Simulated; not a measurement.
# TaSeS under pressure

All numbers below come from an electronic-structure code, DFT PBEsol, scalar-relativistic, plane waves, PAW. Settings: 420 eV cutoff, 15×15×8 k-mesh, Gaussian smearing of 0.10 eV, no spin polarisation.

Starting point, cell and atoms relaxed:

```xyz
3
Lattice="3.3750 0.0000 0.0000 -1.6875 2.9229 0.0000 0.0000 0.0000 6.0974" Properties=species:S:1:pos:R:3 pbc="T T T"
Ta    0.0000    0.0000    0.0650
Se    1.6875    0.9743    4.4663
S     0.0000    1.9486    1.5660
```

Cell and atoms are relaxed at each pressure within the symmetry of the start, at zero temperature, so transitions that lower the symmetry aren't seen. The k-mesh given is that at zero pressure and may differ at others. a, b and c are the lengths of the cell vectors above.

A cell with an odd number of electrons and no spin polarisation is a metal by construction and may be lower with spin. Spin–orbit coupling is left out, which can shift energies with elements as heavy as these.

```tsv
P (GPa)	V (Å³/atom)	V/V0	a (Å)	b (Å)	c (Å)
-1	21.27	1.061	3.392	3.392	6.406
0	20.05	1.000	3.375	3.375	6.097
1	19.47	0.971	3.361	3.361	5.971
4	18.43	0.919	3.326	3.326	5.771
12	16.93	0.844	3.254	3.254	5.538
```

(1) What bulk modulus and pressure derivative fit these points?

(2) Which cell vector or vectors give way most up to 12 GPa?

Answers

(1) A third-order Birch–Murnaghan fit gives B0 = 28 GPa and B0' = 13.4.

(2) c: the changes are a -3.6 %, b -3.6 %, c -9.2 %.

Run times: 5 of the runs behind this (inputs of 3 atoms) took 1.7 to 5.1 min of wall time each (median 2.1 min), on one thread of Intel Xeon at 2.5 GHz (Skylake/Cascade Lake), where recorded. Of these: PBEsol cell relaxation, 5.1 min. Launch command of the longest: `dft run input.yaml --threads 1 --pin off --max-ram 2560MiB --backend cpu --events-out ev --progress --plain --runs-dir out`. Some hosts were shared, and the program was a development build.
